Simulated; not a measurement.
Cell and atoms are relaxed with the symmetry kept. Start:

```yaml
crystal:
  lattice:
    - [3.63700, 0.00000, 0.00000]
    - [-1.81850, 3.14973, 0.00000]
    - [0.00000, 0.00000, 5.95800]
  atoms:
    - { symbol: Fe, position: [0.00000, 0.00000, 0.00000] }
    - { symbol: Fe, position: [0.00000, 0.00000, 0.50000] }
    - { symbol: Se, position: [0.33333, 0.66667, 0.25000] }
    - { symbol: Se, position: [0.66667, 0.33333, 0.75000] }
```

Level of theory: DFT PBE, scalar-relativistic, plane waves, PAW.

Plane waves to 420 eV, a k mesh through Γ of 15×15×8 on the computed 4-atom cell and Gaussian smearing (0.10 eV); collinear spin from starting moments 3.1 3.1 0 0 μB.

Task: What does it relax to?

Result: The volume decreases by 1.15 Å³/atom to 15.91 Å³/atom, and the energy falls by 70.5 meV/atom. The cell ends with a moment of 4.63 μB (only this magnetic start was tried). Final structure:
```
Fe Se
1.0
     3.82731    0.00000    0.00000
    -1.91365    3.31455    0.00000
     0.00000    0.00000    5.01756
Fe Se
2 2
Direct
  0.00000 0.00000 0.00000
  0.00000 0.00000 0.50000
  0.33333 0.66667 0.25000
  0.66667 0.33333 0.75000
```

Moments started parallel, and an antiferromagnetic order may lie lower.

Cost: 1 run of about 12 core-minutes, on Arm Neoverse V1 (shared hosts).